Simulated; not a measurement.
# A single-point run on GaAs

One self-consistent run on GaAs (a known structure type filled with other elements, at an estimated volume), nothing relaxed, to see its forces and stress, its levels, and how its atoms share the electrons.

All numbers below are computed with an electronic-structure code (DFT, r2SCAN, no spin polarisation, plane waves, PAW).

**The experiment to reproduce.**

From “Evidence of valence band perturbations in GaAsN/GaAs(001): A combined variable-angle spectroscopic ellipsometry and modulated photoreflectance investigation”, 2008, arxiv:0805.2212, for a bulk crystal of GaAs at 300 K: band gap 1.412 ± 0.01 eV (direct).

The results are compared with them further down.

## Step 1: The structure

The structure is cubic, space group F-43m (No. 216). Conventional cell: a = 5.656 Å, b = 5.656 Å, c = 5.656 Å, α = 90.00°, β = 90.00°, γ = 90.00°. Ga (site symmetry -43m) is surrounded by 4 As at 2.45 Å. Around As (site symmetry -43m) lie 4 Ga at 2.45 Å.

The coordinates stand in the input below.

The run starts from a saved solution of this cell (checkpoint.read), perhaps found on another mesh.

## Step 2: The calculation

File input.yaml:

```yaml
crystal:
  lattice:
    - [0.0, 2.82788, 2.82788]
    - [2.82788, 0.0, 2.82788]
    - [2.82788, 2.82788, 0.0]
  atoms:
    - { symbol: Ga, position: [0.0, 0.0, 0.0] }
    - { symbol: As, position: [0.25, 0.25, 0.25] }
  symmetry: { tolerance: 0.0003 }
kpoints:
  mp_grid: { grid: [8, 8, 8], shift: [0, 0, 0] }
  band_path:
    path:
      - [0.0, 0.0, 0.0]
      - [-0.5, -0.5, 0.0]
      - [-0.375, -0.375, 0.25]
      - [-0.375, 0.0, 0.375]
      - [0.0, 0.0, 0.0]
      - [0.0, 0.0, 0.5]
      - [-0.5, -0.25, 0.25]
      - [-0.5, -0.5, 0.0]
    npoints: 8
magnetization:
  spin_polarized: false
scf:
  occupations: { method: gaussian, width: 0.1785 }
  lower_state_search: "off"
  max_iter: 200
hamiltonian:
  pseudopotentials: { kind: paw }
  xc: r2scan
basis:
  ecutwfc: 500
  fft_grid_basis: typed
output:
  forces: true
  stress: true
  eigenvalues: true
  bader: true
  populations: true
  elf: true
  write_potential: true
  volumetric_format: npy
  dos:
    e_range: [-12, 8]
    de: 0.05
    projected: { site_lists: { As: [As], Ga: [Ga] } }
checkpoint:
  read: saved_state
```

The log of the run, cut to the lines that bear on the results:

```text
Warning: RAYON_NUM_THREADS=1 ignored (pool sized by the plan → 1); use --threads N
[...]
Pseudopotentials: kind: paw
Pseudopotential: Ga, paw, valence charge 13, recommended cutoff 500 eV (meta_gga), Ga.paw
Pseudopotential: As, paw, valence charge 15, recommended cutoff 500 eV (meta_gga), As.paw
Functional definition: r2SCAN
[...]
Crystal: 2 atoms, lattice volume = 45.229 Å³
Basis set: ecut = 500 eV, 1139 PW (Γ), exchange–correlation on 120×120×120 points (64 copies of the dense FFT grid, shifted against one another)
Bands: 18, of which v1, the nominal top of the filled ones, is band 14 counted from 1 (13 counted from 0)
Symmetry: 24 space group operations
Space group: F-43m (ITA 216), of the structure as read, at distance tolerance 1.1e-3 Å
k-points: 29 of 512 (time reversal used)
[...]
SCF iter   1: F=-8655.754034 eV  HF=-8655.753407 eV  |F-HF|=6.28e-4  |Δ(HF+E_count)|=         —  Δρ=9.06e-4  dr2=1.01e-4  dr2_τ=3.06e-4  ethr=7.35e-7  ⟨swp⟩=2.1  Hψ=3739  notcnv=0
[...]
SCF iter   4: F=-8655.754099 eV  HF=-8655.754099 eV  |F-HF|=1.52e-7  |Δ(HF+E_count)|=   8.30e-7  Δρ=1.19e-5  dr2=2.23e-8  dr2_τ=4.42e-9  ethr=3.57e-10  ⟨swp⟩=6.1  Hψ=3354  notcnv=0
[...]
NSCF: frozen V_eff on 57 k-points
SCF converged after 4 iterations
Free energy (F): -8655.754099 eV
[...]
E sigma→0 (E₀):  -8655.754099 eV
Entropy (-TS):   -0.000000 eV (-0.000 meV/atom)
Fermi energy:    8.443021 eV
[...]
--- Forces (eV/Å), atoms counted from 1 ---
  atom   1  Ga     0.00000000    -0.00000000    -0.00000000
  atom   2  As    -0.00000000    -0.00000000    -0.00000000
[...]
--- Stress (GPa, compression-positive) ---
        0.416503      -0.000000      -0.000000
       -0.000000       0.416503       0.000000
       -0.000000       0.000000       0.416503
  P = ⅓ Tr σ = 0.4165 GPa (4.165 kbar)
--- Band table (eV; the first three rows and the last of 29) ---
  k-point 0: bands = ["-27.8638", "-27.8638", "-27.8638", "-27.8513", "-27.8513", "-7.3061", "-7.3061", "-7.3061", "-7.2173", "-7.2173", "-5.2771", "7.9231", "7.9231", "7.9231", "8.9301", "11.9725", "11.9725", "11.9725"]
[...]
--- Löwdin populations: 2 sites ---
  site symbol       q [e]
     0     Ga     12.9066
     1     As     15.0496
  spilling = 0.001562 (of n_electrons = 28.000000)
--- Bader charges: 2 sites ---
  site symbol  charge [e]  shift [e]
     0     Ga      0.7656     0.0006
     1     As     -0.7656     0.0006
  estimated error of the sums over rays = 4.6e-4 e
```

Wall time 25 s (1 thread of an Arm CPU, shared host); peak memory 0.44 GiB.

## Step 3: Forces on the atoms, stress on the cell

All forces vanish by the symmetry of the sites.

Diagonalising the stress gives 0.42, 0.42, 0.42 GPa, so P = 0.42 GPa (positive in compression).

## Step 4: The band path (bands.tsv)

Levels near the valence-band top on the mesh at the path's corners (eV):

```csv
point,band 12,band 13,band 14,band 15,band 16,band 17
Γ,0.00,0.00,0.00,1.01,4.05,4.05
X,-6.98,-2.77,-2.77,1.76,1.96,10.87
U,-6.78,-3.96,-2.34,2.28,5.03,8.55
K,-6.78,-3.96,-2.34,2.28,5.03,8.55
Γ,0.00,0.00,0.00,1.01,4.05,4.05
L,-6.81,-1.18,-1.18,1.37,5.00,5.00
W,-6.78,-3.64,-3.43,5.03,5.07,5.91
X,-6.98,-2.77,-2.77,1.76,1.96,10.87
```

The same bands between the corners:

```
distance (1/Å)  band 14  band 15
          0.00     0.00     1.01
          0.28    -0.67     2.72
          0.56    -1.74     2.28
          0.83    -2.51     1.75
          1.11    -2.77     1.76
          1.21    -2.74     1.85
          1.31    -2.66     1.96
          1.41    -2.52     2.10
          1.50    -2.34     2.28
          1.67    -2.53     3.00
          1.84    -2.80     4.24
          2.01    -2.53     3.00
          2.18    -2.34     2.28
          2.48    -1.56     2.94
          2.77    -0.70     3.07
          3.07    -0.16     2.39
          3.36     0.00     1.01
          3.60    -0.24     1.98
          3.84    -0.70     1.83
          4.08    -1.06     1.50
          4.32    -1.18     1.37
          4.52    -1.40     2.27
          4.72    -2.00     3.39
          4.91    -2.80     4.24
          5.11    -3.43     5.03
          5.25    -3.35     4.03
          5.39    -3.13     2.88
          5.53    -2.89     2.07
          5.67    -2.77     1.76
```

## Step 5: Density of states

States per cell by energy window, from dos.tsv and pdos.tsv (tetrahedra; eV from the Fermi level):

```
from    to  total  As s  As p  Ga s  Ga p
-8.0  -7.0   0.67  0.02  0.30  0.31  0.04
-7.0  -6.0   0.77  0.06  0.34  0.29  0.07
-6.0  -5.0   0.28  0.04  0.13  0.09  0.03
-5.0  -4.0   0.59  0.03  0.33  0.05  0.17
-4.0  -3.0   1.30  0.03  0.79  0.05  0.42
-3.0  -2.0   1.47  0.02  0.97  0.03  0.43
-2.0  -1.0   0.83  0.00  0.60  0.01  0.20
-1.0   0.0   0.08  0.00  0.06  0.00  0.01
 0.0   1.0   0.00  0.00  0.00  0.00  0.00
 1.0   2.0   0.45  0.07  0.09  0.12  0.14
 2.0   3.0   1.60  0.16  0.45  0.38  0.45
```

On the mesh the valence top lies at -0.52 eV and the conduction bottom at 0.49 eV on this scale.

## Step 6: How the electrons are shared

By element, from the tables in the log (a charge is positive for electrons lost): Löwdin charges also hold the electrons that the projection spills.

| element | atoms | Bader charge (e) | Bader volume (Å³) | Löwdin charge (e) |
| --- | --- | --- | --- | --- |
| Ga | 1 | +0.77 | 16.6 | +0.09 |
| As | 1 | -0.77 | 28.7 | -0.05 |

## Step 7: Fields in real space

Maps in the plane spanned by b and c at height 0.250 along a (axes of the input's cell), one cell: b runs left to right (12 points from zero), c bottom to top (12 points), 60° apart. These are the smooth PAW fields, not the true ones near the nuclei.

Valence density. Ten steps from '0' (0.03 e/Å³) to '9' (33.80 e/Å³), finer at the low end (step k begins (100^(k/10) - 1)/99 of the way up):
```
111111111112
110000000011
110000000001
111000000001
111100000001
122110000001
245421000001
258852100001
148984110001
125885211001
112454211111
111122111111
```

ELF. Ten even steps from '0' (0.02) to '9' (0.78):
```
336877786333
323455554323
333211111233
776410000146
999851000158
899875100157
775777510157
752257751157
872327884248
995225996336
799757997323
379877897333
```

Atoms within 0.2 Å of the plane, in fractions of b and c: As at (0.25, 0.25).

Scans along the contacts give these minima of the density:

```
contact  length (Å)  minimum at (fraction)  density (e/Å³)   ELF
Ga1–As2       2.449                   0.45           0.483  0.59
```

## Step 8: Outcome

| quantity | value |
| --- | --- |
| largest force | 0.000 eV/Å |
| pressure | 0.4 GPa |
| formation energy (elements from separate runs) | -0.45 eV/atom |
| gap (mesh and path) | 1.01 eV, direct |
| Bader charges | Ga +0.77, As -0.77 e |

The levels show a gap of 1.01 eV, direct at the points sampled; within 0.7 eV of the edges the states project mainly on As p (79 %) and Ga p (19 %) below and Ga s (40 %), As s (24 %) and Ga p (19 %) above. Gaps from semilocal functionals tend to lie below the measured ones. Set against separate runs on the elements (alpha-Ga (Cmce), As grey arsenic (A7)), it forms at -0.45 eV per atom, so it is bound against them, though other compounds may compete. Ga loses most charge (+0.77 e on average) and As gains most (-0.77 e). At 0.4 GPa the volume is near equilibrium.

Measured gap of GaAs: 1.412 eV (direct; 300 K; “Evidence of valence band perturbations in GaAsN/GaAs(001): A combined variable-angle spectroscopic ellipsometry and modulated photoreflectance investigation”, 2008, arxiv:0805.2212). This calculation gives 1.01 eV (-28.7 %). 3 values of this kind are on record (1.412 to 1.51 eV); this one was drawn at random among those near their median, those with a stated uncertainty first. The calculation is for zero temperature, without spin-orbit coupling, at a pressure of 0.4 GPa, and reads a Kohn-Sham gap on the points sampled.

Limits of this run: wide smearing.
